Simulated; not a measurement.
## Ionic part of the dielectric constant of RbCl at 22 GPa, mode by mode

Level of theory: DFT PBEsol, scalar-relativistic, plane waves, PAW. Cutoff 420 eV, 6×6×6 k-points (Γ-centred), fixed occupations. No spin polarisation. Phonons by linear response, acoustic sum rule imposed.

The structure is cubic, space group Pm-3m (No. 221). The conventional cell has a = 3.403 Å, b = 3.403 Å, c = 3.403 Å, α = 90.00°, β = 90.00°, γ = 90.00°. Rb (site symmetry m-3m) has 8 Cl at 2.95 Å as nearest neighbours. Cl (site symmetry m-3m) is surrounded by 8 Rb at 2.95 Å.

Other phases may be more stable at this pressure.

The primitive cell has V = 39.42 Å³ and ε∞,yy = 3.542. Each polar mode adds Δε = (4.92064×10⁷/V)·S/ν² along y, with S its oscillator strength in e²/amu, ν in cm⁻¹ and V in Å³.

Question: From these modes, find each Δε and ε0,yy.
| ν (cm⁻¹) | S_yy (e²/amu) |
| --- | --- |
| 243.8 | 0.06314 |

Answer:
```csv
ν (cm⁻¹),Δε
243.8,1.33
```

The sum is 1.326, so ε0,yy = 4.87; the run's tensor has 4.87.

Question: Where do the longitudinal modes lie for a wave vector along y?

Answer: At 286 cm⁻¹. The Lyddane–Sachs–Teller product Π(ν_LO/ν_TO)² = 1.37 matches ε0/ε∞ = 1.37.

This CsCl-type form isn't the usual stable structure of the compound at low pressure.

The PBEsol phonon run behind this took 6.3 s of wall time on one thread (processor not recorded). The program was a development build.
